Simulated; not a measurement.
# Ta2O5 (P1): band structure with BLYP

Aim: the band structure of Ta2O5 with BLYP.

Program: an electronic-structure code. These are calculated values, not measurements. Logs are shortened: lines on timing, memory, paths and dates and some standing lists are left out, and cuts for length are marked.

## Step 1: The structure

The typed cell holds 7 atoms: a = 3.401 Å, b = 3.860 Å, c = 8.212 Å, α = 90.75°, β = 94.89°, γ = 90.12°.

The cell comes from a database or a generator and needn't be the stable form of this composition.

## Step 2: Band structure, BLYP

Contents of input.yaml:

```yaml
crystal:
  lattice:
    - [3.4007806779, 0.0, 0.0]
    - [-0.0080609508, 3.8602487442, 0.0]
    - [-0.6998625593, -0.108290223, 8.1817118196]
  atoms:
    - { symbol: Ta, position: [0.511287, 0.996231, 0.538261] }
    - { symbol: Ta, position: [0.907262, 0.008562, 0.980151] }
    - { symbol: O, position: [0.580289, 0.000344, 0.773994] }
    - { symbol: O, position: [0.982889, 0.986187, 0.430121] }
    - { symbol: O, position: [0.472474, 0.00858, 0.101431] }
    - { symbol: O, position: [0.493677, 0.493482, 0.54791] }
    - { symbol: O, position: [0.992122, 0.506614, 0.958132] }
hamiltonian:
  xc: blyp
  pseudopotentials: { kind: paw }
kpoints:
  mp_grid: { grid: [8, 7, 4] }
  band_path:
    path:
      - [[0.5, 0.0, 0.0], [0.0, 0.0, 0.0], [0.0, -0.5, 0.0]]
      - [[0.5, -0.5, 0.0], [0.0, 0.0, 0.0], [0.0, 0.5, -0.5]]
      - [[0.5, 0.5, -0.5], [0.0, 0.0, 0.0], [0.0, 0.0, -0.5]]
      - [[0.5, 0.0, -0.5], [0.0, 0.0, 0.0]]
    npoints: 10
scf:
  occupations: { method: fermi_dirac, width: 0.05 }
  n_extra_bands: 17
output:
  forces: true
  stress: true
  eigenvalues: true
  fatbands: false
```

Potentials or basis: built-in PAW.

The run is started by

```sh
$ dft run input.yaml --threads 4 --pin off --max-ram 11264MiB --backend cpu --events-out ev --progress --plain --runs-dir out
```

What it wrote:

```text
Warning: RAYON_NUM_THREADS=4 ignored (pool sized by the plan → 4); use --threads N
scf.n_extra_bands = 17 over 28 filled bands (N_el = 56.0): the run solves 45 bands
Engine: dft, aarch64-unknown-linux-gnu
Pseudopotentials: kind: paw
Pseudopotential: Ta, paw, valence charge 13, recommended cutoff 420 eV (normal), Ta.paw
Pseudopotential: O, paw, valence charge 6, recommended cutoff 420 eV (normal), O.paw
Functional definition: BLYP
  parameter beta = 0.0042
  parameter a = 0.04918
  parameter b = 0.132
  parameter c = 0.2533
  parameter d = 0.349
  exchange = b88_x(beta = beta)
  correlation = lyp_c(a = a, b = b, c = c, d = d)
Crystal: 7 atoms, lattice volume = 107.408 Å³
Basis set: ecut = 420 eV, 2121 PW (Γ), exchange–correlation on 48×54×120 points (8 copies of the dense FFT grid, shifted against one another)
Bands: 45, of which v1, the nominal top of the filled ones, is band 28 counted from 1 (27 counted from 0)
Symmetry: 1 space group operations
Space group: P1 (ITA 1), of the structure as read, at distance tolerance 4.8e-5 Å
k-points: 114 of 224 (time reversal used)
Non-local potential: Ta, projectors of the file, l = 0: 3, l = 1: 2, l = 2: 2, l = 3: 1
Non-local potential: O, projectors of the file, l = 0: 2, l = 1: 2, l = 2: 1
PAW form: soft (Blöchl's): semilocal exchange-correlation on the pseudo side does not see the compensation charge
PAW frozen core: Ta, regenerated for the run's functional, and the local potential with it (the file was generated under x = pbe(κ = 0.804, μ = 0.2195149727645171), c = pbe(β = 0.06672455060314922))
PAW frozen core: O, regenerated for the run's functional, and the local potential with it (the file was generated under x = pbe(κ = 0.804, μ = 0.2195149727645171), c = pbe(β = 0.06672455060314922))
PAW one-centre angular grid: Ta, 590 points (default); XC on 64 Gauss nodes
PAW one-centre angular grid: O, 110 points (default); XC on 64 Gauss nodes
Initial density: superposition of atomic densities (neutral atoms: chi_scale 0, normalization atom), corrected by the library's trained network
Initial wavefunctions: pseudopotential atomic-orbital guess
Functional: x = b88, c = lyp
SCF iter   1: F=—  HF=-22766.947897 eV  |F-HF|=—  |Δ(HF+E_count)|=         —  Δρ=1.89e-2  dr2=2.85e-1  ethr=1.77e-3  ⟨swp⟩=6.0  Hψ=21749  notcnv=0  defer=431
preconditioner: auto → Resta (q_TF=auto, 2.448 Å⁻¹)  ε∞=3.4  [insulator: Δε(μ)=2.912 eV  Ē_g=14.695 eV  σ=0.050 eV  W_gap=1.00  n_scr=24 (ndim 8)  ℏωp=22.7 eV  f_vac=0.164  D(μ)=0.00/eV (n_scr^D=0)  ε∞_Penn≈3.4]
SCF iter   2: F=—  HF=-22766.890013 eV  |F-HF|=—  |Δ(HF+E_count)|=   5.79e-2  Δρ=6.91e-3  dr2=4.89e-2  ethr=5.08e-4  ⟨swp⟩=2.2  Hψ=8572  notcnv=0  defer=1044
SCF iter   3: F=—  HF=-22766.880048 eV  |F-HF|=—  |Δ(HF+E_count)|=   9.97e-3  Δρ=1.83e-3  dr2=2.26e-3  ethr=8.73e-5  ⟨swp⟩=2.0  Hψ=6703  notcnv=0  defer=1044
SCF iter   4: F=—  HF=-22766.880200 eV  |F-HF|=—  |Δ(HF+E_count)|=   1.52e-4  Δρ=8.24e-4  dr2=6.87e-4  ethr=4.04e-6  ⟨swp⟩=2.0  Hψ=5825  notcnv=0  defer=1044
SCF iter   5: F=—  HF=-22766.880111 eV  |F-HF|=—  |Δ(HF+E_count)|=   8.88e-5  Δρ=2.13e-4  dr2=6.18e-5  ethr=1.23e-6  ⟨swp⟩=2.0  Hψ=6077  notcnv=0  defer=1044
SCF iter   6: F=—  HF=-22766.880316 eV  |F-HF|=—  |Δ(HF+E_count)|=   2.04e-4  Δρ=6.96e-5  dr2=5.82e-6  ethr=1.10e-7  ⟨swp⟩=2.1  Hψ=6165  notcnv=0  defer=1044
SCF iter   7: F=—  HF=-22766.880317 eV  |F-HF|=—  |Δ(HF+E_count)|=   1.41e-6  Δρ=5.28e-5  dr2=2.67e-6  ethr=1.04e-8  ⟨swp⟩=2.0  Hψ=6009  notcnv=0  defer=1044
SCF iter   8: F=—  HF=-22766.880317 eV  |F-HF|=—  |Δ(HF+E_count)|=   2.47e-7  Δρ=1.03e-5  dr2=1.02e-7  ethr=1.79e-10  ⟨swp⟩=10.0  Hψ=25988  notcnv=0
SCF iter   9: F=-22766.880317 eV  HF=-22766.880317 eV  |F-HF|=1.09e-10  |Δ(HF+E_count)|=   5.17e-8  Δρ=3.41e-6  dr2=1.08e-8  ethr=1.79e-10  ⟨swp⟩=5.0  Hψ=16504  notcnv=0
SCF 1 converged in 9 iterations: F = -22766.880317 eV  dr2 = 1.08e-8
NSCF: frozen V_eff on 74 k-points
SCF converged after 9 iterations
Free energy (F): -22766.880317 eV
Harris-Foulkes:  -22766.880317 eV  (|F-HF|=1.09e-10)
Internal energy: -22766.880317 eV  (E = F + TS)
E sigma→0 (E₀):  -22766.880317 eV
Fermi energy:    7.274025 eV
--- Per-component energies (eV) ---
  E_band       = -597.978111
  E_kinetic    = 1597.099501
  E_local      = -4659.057633  (includes V_loc(G=0)·N_el)
  E_nonlocal   = 272.744609
  E_hartree    = 1728.968850
  E_xc         = -791.740678
  E_vxc        = -859.243672  (∫ρ·V_xc dr)
  E_paw        = -17653.567850  (= ΣΔE_a)
  E_vpaw       = -407.470809  (= ΣTr[D̂ρ^β])
  E_aug_tail   = 0.012784  (compensation charges beyond the density's cutoff)
  E_ewald      = -3261.823055
  E_core_change = 0.483155  (= ΣΔE_core)
  E_smearing   = -0.000000  (= −TS)
  E_closure    = 0.000000  (closes the sum)
  Σ components = -22766.880317   (vs F -22766.880317, Δ=0.00e0)
--- Forces (eV/Å), atoms counted from 1 ---
  atom   1  Ta     0.01078674    -0.04568088     0.14221545
  atom   2  Ta     0.00284588    -0.04027961     0.11910716
  atom   3  O      0.05548989    -0.00693709    -0.16197807
  atom   4  O      0.04239270     0.05491292    -0.19418681
  atom   5  O     -0.08634667     0.05085885     0.16369647
  atom   6  O     -0.01243224     0.00329753    -0.14905737
  atom   7  O     -0.01278077    -0.01627708     0.08031961
  max |Σ_I F_I| component: 1.16e-4 eV/Å
--- Stress (GPa, compression-positive) ---
        3.753638       0.062794       0.214172
        0.062794       3.077877      -0.056773
        0.214172      -0.056773       2.430379
  P = ⅓ Tr σ = 3.0873 GPa (30.873 kbar)
--- Band table (eV; the first three rows and the last of 114) ---
  k-point 0: bands = ["-61.8299", "-61.6937", "-28.5045", "-28.3743", "-28.2860", "-28.2264", "-28.1825", "-28.1098", "-11.7869", "-11.3493", "-10.9151", "-10.7597", "-10.5928", "0.8344", "1.4243", "1.7702", "2.3039", "2.6453", "3.0884", "3.7524", "4.0212", "4.1653", "4.1861", "4.5580", "4.8925", "5.1540", "5.2575", "5.2924", "8.9879", "9.2194", "10.1683", "10.5105", "10.8251", "11.3726", "12.1108", "13.3334", "13.8395", "13.9328", "14.2945", "14.7799", "15.5443", "18.7726", "20.1581", "20.4595", "20.7095"]
  k-point 1: bands = ["-61.8299", "-61.6937", "-28.5041", "-28.3747", "-28.2860", "-28.2264", "-28.1825", "-28.1098", "-11.7648", "-11.3838", "-10.9104", "-10.7538", "-10.5917", "0.8631", "1.4209", "1.7135", "2.3095", "2.6820", "3.0938", "3.7501", "4.0192", "4.1503", "4.1782", "4.5669", "4.8913", "5.1576", "5.2539", "5.2865", "8.9867", "9.2253", "10.2802", "10.5176", "10.8167", "11.5078", "11.9882", "13.0257", "13.8054", "13.9980", "14.1421", "14.5153", "16.4693", "18.7342", "19.4533", "19.9455", "20.8122"]
  k-point 2: bands = ["-61.8299", "-61.6937", "-28.5038", "-28.3750", "-28.2861", "-28.2264", "-28.1825", "-28.1098", "-11.7386", "-11.4214", "-10.9065", "-10.7480", "-10.5905", "0.9015", "1.3668", "1.7307", "2.2636", "2.7381", "3.0995", "3.7479", "4.0173", "4.1340", "4.1708", "4.5754", "4.8900", "5.1613", "5.2491", "5.2822", "8.9856", "9.2311", "10.4133", "10.5252", "10.8078", "11.6281", "11.9732", "12.5775", "13.7486", "14.0599", "14.0912", "14.4707", "17.6651", "17.8978", "19.3020", "19.6256", "20.8287"]
  k-point 113: bands = ["-61.8232", "-61.6866", "-28.5636", "-28.5253", "-28.4416", "-28.3225", "-28.2719", "-28.2079", "-11.0710", "-10.6355", "-10.4167", "-9.5821", "-9.5290", "0.6104", "0.9283", "1.0423", "1.3261", "1.6290", "1.8173", "2.2754", "2.6581", "2.7380", "3.6404", "4.0707", "4.4316", "5.1223", "5.6276", "5.8969", "8.9382", "10.0909", "10.3744", "11.0616", "11.5287", "11.6558", "12.0248", "12.2394", "15.5693", "16.1995", "17.0624", "17.2842", "17.4695", "18.1840", "19.0279", "19.3349", "19.8945"]
```

Wall time 20 s (4 threads of Arm Neoverse V2, shared host); peak memory 0.66 GiB.

What came out:

* Free energy: -22766.8803 eV
* Pressure: 3.1 GPa
* Largest force: 0.206 eV/Å
* Band gap on the k mesh: 2.66 eV, indirect (least direct gap 2.96 eV)
* Band gap along the path: 2.63 eV, indirect (least direct gap 2.93 eV)

Forces in eV/Å, atoms in the order of the input:
```
Ta   0.011 -0.046  0.142
Ta   0.003 -0.040  0.119
O    0.055 -0.007 -0.162
O    0.042  0.055 -0.194
O   -0.086  0.051  0.164
O   -0.012  0.003 -0.149
O   -0.013 -0.016  0.080
```

Levels at the corners of the path, in eV from the valence-band top:
| point | band 25 | band 26 | band 27 | band 28 | band 29 | band 30 | band 31 | band 32 |
| --- | --- | --- | --- | --- | --- | --- | --- | --- |
| X | -1.09 | -1.07 | -0.82 | -0.80 | 2.66 | 3.10 | 3.84 | 4.08 |
| Γ | -1.06 | -0.79 | -0.69 | -0.66 | 3.04 | 3.27 | 4.22 | 4.56 |
| Y | -1.61 | -1.52 | -0.86 | 0.00 | 4.49 | 5.25 | 5.62 | 5.83 |
| L | -1.46 | -0.79 | -0.29 | -0.05 | 3.05 | 4.16 | 4.35 | 5.26 |
| Γ | -1.06 | -0.79 | -0.69 | -0.66 | 3.04 | 3.27 | 4.22 | 4.56 |
| Z | -1.65 | -1.50 | -0.90 | -0.01 | 4.57 | 5.25 | 5.63 | 5.83 |
| N | -1.57 | -0.87 | -0.31 | 0.00 | 2.93 | 4.17 | 4.49 | 5.27 |
| Γ | -1.06 | -0.79 | -0.69 | -0.66 | 3.04 | 3.27 | 4.22 | 4.56 |
| M | -1.06 | -0.79 | -0.70 | -0.67 | 3.04 | 3.28 | 4.46 | 4.58 |
| R | -1.12 | -1.10 | -0.80 | -0.76 | 2.65 | 2.96 | 3.82 | 4.17 |
| Γ | -1.06 | -0.79 | -0.69 | -0.66 | 3.04 | 3.27 | 4.22 | 4.56 |

Caveat: the pressure holds a Pulay correction of +0.7 GPa for the finite cutoff; spin-orbit coupling is left out, which moves the levels of the heavy elements; the PAW data sets come from PBE, with cores solved anew for the run's functional, which leaves a small shift of forces and pressure.
